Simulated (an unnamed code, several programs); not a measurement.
CuTaN2 (from a published structure), relaxed with r2SCAN in the unnamed code (plane waves, PAW): it is trigonal, R-3m (No. 166); a = 3.139 Å, c = 17.386 Å in the conventional setting, 12.37 Å³ an atom. Around Ta lie 6 N at 2.10 Å; around Cu lie 2 N at 1.85 Å; around N lie 1 Cu at 1.85 Å and 3 Ta at 2.10 Å. The cell was then scaled with its shape and fractional coordinates held, which makes it stiffer than a relaxed compression. Spin-unpolarised calculation; the starting structure is a published one, and the numbers are computed.

```tsv
V (Å³/atom)	E (meV/atom)
11.625	36.29
11.996	8.59
12.367	0.00
13.109	29.43
```

**Question.** Pass a cubic E = c₀ + c₁u + c₂u² + c₃u³, with u = V − 12.274 Å³, through these points.

**Answer.** c₀ = 0.51, c₁ = -11.135, c₂ = 62.125, c₃ = -8.7471 (meV and Å³).

**Question.** Where is the minimum, and what bulk modulus follows?

**Answer.** dE/du = 0 at u = +0.091, so V₀ = 12.37 Å³. B = V₀ d²E/dV² = 12.37 × (2c₂ + 6c₃u) = 12.37 × 119.453 = 1477 meV/Å³, and 1 meV/Å³ is 0.16022 GPa: 237 GPa. A third-order Birch-Murnaghan fit to all five points gives 12.37 Å³ and 234 GPa.

**Question.** Predict the energy and the pressure at the withheld volume, 12.738 Å³.

**Answer.** With u = +0.464: E ≈ 7.84 meV and P = −dE/dV ≈ -6.55 GPa. The run gives 7.74 meV and, from its stress, -6.51 GPa.

Run times: 5 of the runs behind this (r2SCAN single point; inputs of 4 atoms) took 6.2 to 6.5 s of wall time each (median 6.4 s), on 2 threads of Intel Xeon Platinum 8259CL (Skylake/Cascade Lake). Launch command: `dft run input.yaml --threads 2 --pin off --max-ram 2764MiB --backend cpu --events-out ev --progress --plain --runs-dir out`. The hosts were shared, and the unnamed code was a development build.
